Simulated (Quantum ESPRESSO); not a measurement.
BW:

```
W B
1.0
     1.58091   -4.24112    0.00000
     1.58091    4.24112    0.00000
     0.00000    0.00000    3.09513
W B
2 2
Direct
  0.14461 0.85539 0.25000
  0.85539 0.14461 0.75000
  0.43898 0.56102 0.25000
  0.56102 0.43898 0.75000
```

The cell comes from a database or a generator and needn't be the stable form of this composition.

Base run:

```yaml
Program: Quantum ESPRESSO 7.5
Functional: PBEsol
Potentials_or_basis: GBRV 1.5 PBEsol
Cutoff: 762 eV
Density_cutoff: 6095 eV
k_mesh: 9 × 9 × 9
Occupations: fermi-dirac, width 0.05 eV
Spin: no spin polarisation
Hubbard_terms: W d U = 4 eV
```

Its results: band gap on the k mesh none (metal or under the smearing width); pressure -13.3 GPa; largest force 0.240 eV/Å.

Q: After a change of settings the same cell gave: band gap on the k mesh none (metal or under the smearing width); pressure -18.2 GPa; largest force 0.351 eV/Å. Which change was it?
A. hubbard terms from W d U = 4 eV to W d U = 6 eV
B. hubbard terms from W d U = 4 eV to none
C. hubbard terms from W d U = 4 eV to W d U = 5 eV

A: A.

Caveats: U without spin polarisation on a metal has little footing; the U is typed as a test and isn't derived for this compound.

Wall-clock times with 4 atoms in the input: PBEsol single point, 64 s; PBEsol+U single point (7 runs), 81 to 95 s each. They ran on 2 MPI ranks of Arm Neoverse V2. Launch command of the longest: `OMP_NUM_THREADS=1 mpirun -n 2 pw.x -nk 2 -in pw.in > pw.out`. This isn't a like-for-like benchmark. The hosts were shared with other jobs, which can slow a run.
